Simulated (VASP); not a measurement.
# MgZnO2 (R-3m) in VASP: notebook

One crystal, MgZnO2, is run at these levels: PBE, PBEsol; tasks: RPA correlation energy, G0W0 quasiparticle levels, evGW0 quasiparticle levels.

All numbers are computed with VASP 6.6.1; they aren't measurements. Logs are shortened: lines on timing, memory, paths and dates and some standing lists are left out, and cuts for length are marked.

## Step 1: The crystal as given

Symmetry: R-3m, No. 166, trigonal system. Conventional cell: a = 3.044 Å, b = 3.044 Å, c = 14.839 Å, α = 90.00°, β = 90.00°, γ = 120.00°. Zn (site symmetry -3m) has 6 O at 2.17 Å as nearest neighbours. Mg (site symmetry -3m) is surrounded by 6 O at 2.12 Å. O (site symmetry 3m) has 3 Mg at 2.12 Å and 3 Zn at 2.17 Å as nearest neighbours.

The cell comes from a database or a generator and needn't be the stable form of this composition.

## Step 2: RPA correlation energy, PBE (volume scaled by 0.96)

Input file POSCAR:

```
MgZnO2
1.0
    1.5012464177      0.8667450233      4.8796176983
   -1.5012464177      0.8667450233      4.8796176983
    0.0000000000     -1.7334900467      4.8796176983
Zn Mg O
1 1 2
Direct
    0.5000000000      0.5000000000      0.5000000000
    0.0000000000      0.0000000000      0.0000000000
    0.7470870000      0.7470870000      0.7470870000
    0.2529130000      0.2529130000      0.2529130000
```

Input file INCAR.step1:

```
PREC     = Accurate       # precision mode
ENCUT    = 350            # plane-wave cutoff, eV
EDIFF    = 1E-8           # SCF threshold, eV
ISMEAR   = 0              # smearing method
SIGMA    = 0.05           # smearing width, eV
LREAL    = False          # projectors in reciprocal space
LASPH    = True           # aspherical terms in the spheres
NELM     = 100            # most SCF steps
ALGO     = Fast           # electronic algorithm
LWAVE    = True           # write WAVECAR
LCHARG   = False          # write CHGCAR
GGA      = PE             # functional
```

Input file INCAR.step2:

```
PREC     = Accurate       # precision mode
ENCUT    = 350            # plane-wave cutoff, eV
EDIFF    = 1E-8           # SCF threshold, eV
ISMEAR   = 0              # smearing method
SIGMA    = 0.05           # smearing width, eV
LREAL    = False          # projectors in reciprocal space
LASPH    = True           # aspherical terms in the spheres
NELM     = 1              # most SCF steps
ALGO     = EIGENVAL       # electronic algorithm
LWAVE    = False          # write WAVECAR
LCHARG   = False          # write CHGCAR
GGA      = PE             # functional
LHFCALC  = True           # exact exchange
AEXX     = 1.0            # exact-exchange fraction
ALDAC    = 0.0          
AGGAC    = 0.0          
ISTART   = 1            
PRECFOCK = Fast
```

Input file INCAR.step3:

```
PREC     = Accurate       # precision mode
ENCUT    = 350            # plane-wave cutoff, eV
EDIFF    = 1E-8           # SCF threshold, eV
ISMEAR   = 0              # smearing method
SIGMA    = 0.05           # smearing width, eV
LREAL    = False          # projectors in reciprocal space
LASPH    = True           # aspherical terms in the spheres
NELM     = 1              # most SCF steps
ALGO     = Exact          # electronic algorithm
LWAVE    = True           # write WAVECAR
LCHARG   = False          # write CHGCAR
GGA      = PE             # functional
NBANDS   = 582            # bands
LOPTICS  = True           # frequency-dependent dielectric function
ISTART   = 1
```

Input file INCAR.step4:

```
PREC     = Accurate       # precision mode
ENCUT    = 350            # plane-wave cutoff, eV
EDIFF    = 1E-8           # SCF threshold, eV
ISMEAR   = 0              # smearing method
SIGMA    = 0.05           # smearing width, eV
LREAL    = False          # projectors in reciprocal space
LASPH    = True           # aspherical terms in the spheres
NELM     = 100            # most SCF steps
ALGO     = ACFDT          # electronic algorithm
LWAVE    = False          # write WAVECAR
LCHARG   = False          # write CHGCAR
GGA      = PE             # functional
NBANDS   = 582            # bands
ENCUTGW  = 200            # cutoff of the response function
NOMEGA   = 8              # frequency points
ISTART   = 1            
PRECFOCK = Fast
```

Input file KPOINTS:

```
Automatic mesh
0
Gamma
  5 5 5
```

Potentials or basis: VASP PAW PBE potentials, release 64 (Zn_GW, Mg_GW, O_GW).

The run is started by

```console
> cat potpaw_PBE.64/Zn_GW/POTCAR potpaw_PBE.64/Mg_GW/POTCAR potpaw_PBE.64/O_GW/POTCAR > POTCAR
> cp INCAR.step1 INCAR
> mpirun -np 1 vasp_std > vasp.out
> cp INCAR.step2 INCAR
> mpirun -np 1 vasp_std > vasp.out
> cp INCAR.step3 INCAR
> mpirun -np 1 vasp_std > vasp.out
> cp INCAR.step4 INCAR
> mpirun -np 1 vasp_std > vasp.out
```

OUTCAR:

```text
PREC = Accurate
   ENCUT = 350
   EDIFF = 1E-8
   ISMEAR = 0
   LREAL = False
   LASPH = True
   NELM = 100
   GGA = PE
   ENCUTGW = 200
   ISTART = 1
   PRECFOCK = Fast

 ion  position               nearest neighbor table
   1  0.500  0.500  0.500-   4 2.14   3 2.14   4 2.14   4 2.14   3 2.14   3 2.14
   2  0.000  0.000  0.000-   3 2.10   4 2.10   3 2.10   3 2.10   4 2.10   4 2.10
   3  0.747  0.747  0.747-   2 2.10   2 2.10   2 2.10   1 2.14   1 2.14   1 2.14
   4  0.253  0.253  0.253-   2 2.10   2 2.10   2 2.10   1 2.14   1 2.14   1 2.14

  LATTYP: Found a trigonal (rhomboedric) cell.
 ALAT       =     5.1783835918
 COS(alpha) =     0.8319085870

  Lattice vectors:

 A1 = (   1.5012464177,   0.8667450233,   4.8796176983)
 A2 = (  -1.5012464177,   0.8667450233,   4.8796176983)
 A3 = (   0.0000000000,  -1.7334900467,   4.8796176983)

Analysis of symmetry for initial positions (statically):
=====================================================================
 Subroutine PRICEL returns:
 Original cell was already a primitive cell.

 Routine SETGRP: Setting up the symmetry group for a
 trigonal (rhombohedral) supercell.

 Subroutine GETGRP returns: Found 12 space group operations
 (whereof 12 operations were pure point group operations)
 out of a pool of 12 trial point group operations.

The static configuration has the point symmetry D_3d.

Analysis of symmetry for dynamics (positions and initial velocities):
=====================================================================
 Subroutine PRICEL returns:
 Original cell was already a primitive cell.

 Routine SETGRP: Setting up the symmetry group for a
 trigonal (rhombohedral) supercell.

 Subroutine GETGRP returns: Found 12 space group operations
 (whereof 12 operations were pure point group operations)
 out of a pool of 12 trial point group operations.

The dynamic configuration has the point symmetry D_3d.

 Subroutine INISYM returns: Found 12 space group operations
 (whereof 12 operations are pure point group operations),
 and found     1 'primitive' translations

----------------------------------------------------------------------------------------

                                     Primitive cell

  volume of cell :      38.0961

  direct lattice vectors                    reciprocal lattice vectors
     1.501246418  0.866745023  4.879617698     0.333056582  0.192290307  0.068311362
    -1.501246418  0.866745023  4.879617698    -0.333056582  0.192290307  0.068311362
     0.000000000 -1.733490047  4.879617698     0.000000000 -0.384580614  0.068311362

  length of vectors
     5.178383592  5.178383592  5.178383592     0.390600424  0.390600424  0.390600424

  position of ions in fractional coordinates (direct lattice)
     0.500000000  0.500000000  0.500000000
     0.000000000  0.000000000  0.000000000
     0.747087000  0.747087000  0.747087000
     0.252913000  0.252913000  0.252913000

  ion indices of the primitive-cell ions
   primitive index   ion index
                 1           1
                 2           2
                 3           3
                 4           4

----------------------------------------------------------------------------------------

 KPOINTS: Automatic mesh

Automatic generation of k-mesh.
 Grid dimensions read from file:
 generate k-points for:    5    5    5

 Generating k-lattice:

  Cartesian coordinates                     Fractional coordinates (reciprocal lattice)
     0.066611316  0.038458061  0.013662272     0.200000000  0.000000000  0.000000000
    -0.066611316  0.038458061  0.013662272     0.000000000  0.200000000  0.000000000
     0.000000000 -0.076916123  0.013662272    -0.000000000 -0.000000000  0.200000000

  Length of vectors
     0.078120085  0.078120085  0.078120085

  Shift w.r.t. Gamma in fractional coordinates (k-lattice)
     0.000000000  0.000000000  0.000000000

 Subroutine IBZKPT returns following result:
 ===========================================

 Found     19 irreducible k-points:

 Following reciprocal coordinates:
            Coordinates               Weight
  0.000000  0.000000  0.000000      1.000000
  0.200000  0.000000  0.000000      6.000000
  0.400000  0.000000  0.000000      6.000000
  0.200000  0.200000  0.000000      6.000000
  0.400000  0.200000  0.000000     12.000000
 -0.400000  0.200000  0.000000     12.000000
[... 11 lines left out ...]
  0.400000  0.400000  0.400000      2.000000
 -0.400000  0.400000  0.400000      6.000000
   k-points           NKPTS =     19   k-points in BZ     NKDIM =    125   number of bands    NBANDS=    582
   number of dos      NEDOS =    301   number of ions     NIONS =      4
   total plane-waves  NPLWV =  32768
   dimension x,y,z NGX =    32 NGY =   32 NGZ =   32
   dimension x,y,z NGXF=    64 NGYF=   64 NGZF=   64
   ions per type =               1   1   2
   NGX,Y,Z   is equivalent  to a cutoff of  10.27, 10.27, 10.27 a.u.
   NGXF,Y,Z  is equivalent  to a cutoff of  20.55, 20.55, 20.55 a.u.
 SYSTEM =  unknown system
   PREC   = accura    normal or accurate (medium, high low for compatibility)
   ISTART =      1    job   : 0-new  1-cont  2-samecut
   ICHARG =      0    charge: 1-file 2-atom 10-const
   ISPIN  =      1    spin polarized calculation?
   LNONCOLLINEAR =      F non collinear calculations
   LSORBIT =      F    spin-orbit coupling
   LASPH  =      T    aspherical Exc in radial PAW
   ENCUT  =  350.0 eV  25.72 Ry    5.07 a.u.   7.90  7.90  7.90*2*pi/ulx,y,z
   NELM   =    100;   NELMIN=  2; NELMDL=  0     # of ELM steps
   EDIFF  = 0.1E-07   stopping-criterion for ELM
   LREAL  =      F    real-space projection
   EDIFFG = 0.1E-06   stopping-criterion for IOM
   NSW    =      0    number of steps for IOM
   IBRION =     -1    ionic relax: 0-MD 1-quasi-New 2-CG
   NFREE  =      0    steps in history (QN), initial steepest desc. (CG)
   ISIF   =      0    stress and relaxation
   ISYM   =      3    0-nonsym 1-usesym 2-fastsym
   POTIM  = 0.5000    time-step for ionic-motion
   TEBEG  =    0.0;   TEEND  =   0.0 temperature during run
   PSTRESS=    0.0 pullay stress
   NELECT =      26.0000    total number of electrons
   NUPDOWN=      -1.0000    fix difference up-down
   EMIN   =  10.00;   EMAX   =-10.00  energy-range for DOS
   EFERMI =   0.00;   METHOD = LEGACY
   ISMEAR =     0;   SIGMA  =   0.05  broadening in eV -4-tet -1-fermi 0-gaus
   EFERMI_NEDOS =   21; number of points for ismear=-14 and -15
   IALGO  =     38    algorithm
   IMIX   =      4    mixing-type and parameters
     AMIX     =   0.40;   BMIX     =  1.00
     AMIX_MAG =   1.60;   BMIX_MAG =  1.00
  volume/ion in A,a.u.               =       9.52        64.27
  Fermi-wavevector in a.u.,A,eV,Ry     =   1.441360  2.723776 28.266360  2.077519
  Thomas-Fermi vector in A             =   2.560001
   LORBIT       =      0    0 simple, 1 ext, 2 COOP (PROOUT), +10 PAW based schemes
   GGA     = PE    functional components
   LHFCALC =     T    Hartree Fock is set to
   PRECFOCK=fast      Normal, Fast or Accurate (Low or Medium for compatibility)
   ENCUT4O =  -1.0   cutoff for four orbital integrals eV
   NKREDX  =     1    reduce k-point grid by
   NKREDY  =     1    reduce k-point grid by
   NKREDZ  =     1    reduce k-point grid by
   AEXX    =    1.0000 exact exchange contribution
   HFSCREEN=    0.0000 screening length (either q_TF or 0.3 A-1)
   HFSCREENC=   0.0000 screening length for correlation (either q_TF or 0.3 A-1)
   ENCUTFOCK=  -1.0 apply spherical cutoff to Coloumb kernel
   IVDW    =     0    specifies the selected vdW correction
   LEPSILON=     F    determine dielectric tensor
   LRPA    =     F    only Hartree local field effects (RPA)
   LRPAFORCE           =     F    calculate RPA forces
   ENCUTGW             = 200.0    cutoff for response function in eV
   ENCUTGWSOFT         = 160.0    soft cutoff for Coulomb kernel in GW response function in eV
   ENCUTLF             =  -1.0    cutoff for local field effects
   NELMGW              =     1    number of iterations in solving QP/BSE equation
   NELMHF              =     1    number of iterations in the inner HF iteration
   NKREDLFX            =     1    NKREDLFY  =   1   NKREDLFZ  =   1
 non-spin polarized calculation
 Gauss-broadening in eV      SIGMA  =   0.05
  energy-cutoff  :      350.00
  volume of cell :       38.10
 maximum number of plane-waves:       582
  NGX = 18; NGY = 18; NGZ = 18
   NGX = 15   NGY = 15   NGZ = 15
 maximum number of plane-waves:       254

      cutoff energy     smooth cutoff   RPA   correlation   Hartree contr. to MP2
---------------------------------------------------------------------------------
            200.000           160.000      -27.9622925094      -46.3314632834
            190.476           152.381      -27.5670384809      -45.7104800653
            181.406           145.125      -27.1463237955      -45.0415572844
            172.768           138.214      -26.7060118229      -44.3339050240
            164.541           131.632      -26.2453990153      -43.5860929066
            156.705           125.364      -25.7631178968      -42.7965892592
            149.243           119.394      -25.2665568599      -41.9778008197
            142.136           113.709      -24.7540185932      -41.1268972256
  linear regression
  converged value                          -32.7226816535      -54.0851271731
```

Run time: 1.5 h. Hardware: 1 thread of Intel Xeon Platinum 8259CL at 2.50GHz (Skylake/Cascade Lake), shared host; peak memory 0.96 GiB.

The run converged, but a check on its numbers failed (symmetry, net force, bounds or a known fault of this set-up), so they aren't taken as properties of the crystal.

Caveat: the k mesh is coarse (spacing up to 0.49 Å⁻¹), so the values aren't converged; the cutoff lies under the usual one of these potentials, so the numbers hold a large basis-set error; an odd mesh through Γ misses points on the zone boundary, where band edges often lie.

(Part 1 of 3 ends here.)
